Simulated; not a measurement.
Crystal: CuO.

```
Cu O
1.0
     0.00000    2.11656    2.11656
     2.11656    0.00000    2.11656
     2.11656    2.11656    0.00000
Cu O
1 1
Direct
  0.02950 0.02810 0.90803
  0.47050 0.47190 0.59197
```

The cell comes from a database or a generator and needn't be the stable form of this composition.

```yaml
Program: an electronic-structure code
Task: relaxation of cell and atoms
Functional: LDA
Potentials_or_basis: all-electron LAPW, scalar-relativistic
Basis_error_allowed: 0.002 eV/atom
k_mesh: 9 × 9 × 9
Occupations: fermi-dirac, width 0.05 eV
Spin: no spin polarisation
```

At the start: volume 9.48 Å³/atom.

Task: Where does the relaxation end?

Result: Over 10 steps the energy falls by 202.6 meV/atom and the volume is 8.76 Å³/atom (-7.6 %); space group Fm-3m (No. 225, to 0.05 Å).

The path:
```tsv
step	energy change (eV)	largest force (eV/Å)	volume (Å³)
1	0.0000	0.6578	18.96
2	-0.0245	0.8182	18.77
3	-0.0547	0.9626	18.58
4	-0.0921	1.1026	18.40
5	-0.3773	0.2750	17.06
6	-0.3948	0.1931	17.17
7	-0.4031	0.0016	17.74
8	-0.4051	0.0012	17.54
9	-0.4051	0.0003	17.52
10	-0.4051	0.0003	17.52
```

Final structure:
```
Cu O
1.0
     0.00000    2.06150    2.06104
     2.06165    0.00000    2.06104
     2.06164    2.06149    0.00001
Cu O
1 1
Direct
  0.00000 0.00000 0.99999
  0.50000 0.50000 0.50001
```

Caveat: the k mesh is thin for a metal, which can move the energy by tens of meV per atom; the run has no spin polarisation.

The LDA cell relaxation behind this (2 atoms in its input) took 7.6 min (wall time) on one thread of Arm Neoverse V2, with a peak memory of 0.75 GiB. Launch command: `dft run input.yaml --threads 1 --pin off --max-ram 3072MiB --backend cpu --events-out ev --progress --plain --runs-dir out`. The host was shared, so the time is rough. The program was a development build.
